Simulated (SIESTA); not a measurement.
Crystal: PbO (Litharge).

```
Pb O
1.0
     3.99000    0.00000    0.00000
     0.00000    3.99000    0.00000
     0.00000    0.00000    5.01000
Pb O
2 2
Direct
  0.50000 0.00000 0.76000
  0.00000 0.50000 0.24000
  0.50000 0.50000 0.00000
  0.00000 0.00000 0.00000
```

Base run:

- Program: SIESTA 5.4.2
- Functional: vdW-DF-cx
- Potentials or basis: PseudoDojo 0.4 standard (PBE files)
- Basis: DZP (energy shift 0.003 Ry; two zetas on semicore shells)
- Grid cutoff: 800 Ry
- Energy shift: 0.003 Ry
- k mesh: 7 × 7 × 6
- Occupations: fermi-dirac, width 0.05 eV
- Spin: no spin polarisation

Its results: band gap on the k mesh 1.38 eV, indirect (least direct gap 2.26 eV); pressure 2.7 GPa; largest force 0.329 eV/Å.

After a change of settings the same cell gave: band gap on the k mesh 1.38 eV, indirect (least direct gap 2.29 eV); pressure 5.6 GPa; largest force 0.432 eV/Å. Which change was it?
A. functional from vdW-DF-cx to AM05; potentials or basis from PseudoDojo 0.4 standard (PBE files) to PseudoDojo 0.4 standard (PBEsol files)
B. basis from DZP (energy shift 0.003 Ry; two zetas on semicore shells) to DZP (energy shift 0.002 Ry); energy shift from 0.003 Ry to 0.002 Ry
C. functional from vdW-DF-cx to PBE
D. functional from vdW-DF-cx to BLYP

C.

Caveats: spin-orbit coupling is left out, which as a rule narrows the gap of such compounds by several tenths of an eV; the basis of atomic orbitals isn't converged, which shifts pressures, moduli and gaps; the potentials were made for another functional, which shifts forces and pressure (some runs); the mesh misses the band edges, which the band path finds closer together (some runs); the basis holds too few empty states to meet the f-sum rule, so the spectrum is short of weight at high energy (some runs); an odd mesh through Γ misses points on the zone boundary, where band edges often lie (some runs).

Not every run made on this cell is shown here.

Time and hardware: 7 timed runs behind this (inputs of 4 atoms) needed 80 s to 3.1 min of wall time each (median 1.8 min), on one thread of various Arm Neoverse and Intel Xeon processors. Of these: AM05 band structure, 80 s; BLYP band structure, 84 s; PBEsol band structure, 1.8 min; vdW-DF-cx band structure (2 runs), 2.6 to 3.1 min each. Launch command of the longest: `siesta < PbO.fdf > PbO.out 2>&1`. This isn't a like-for-like benchmark. The hosts were shared, so the times are rough.
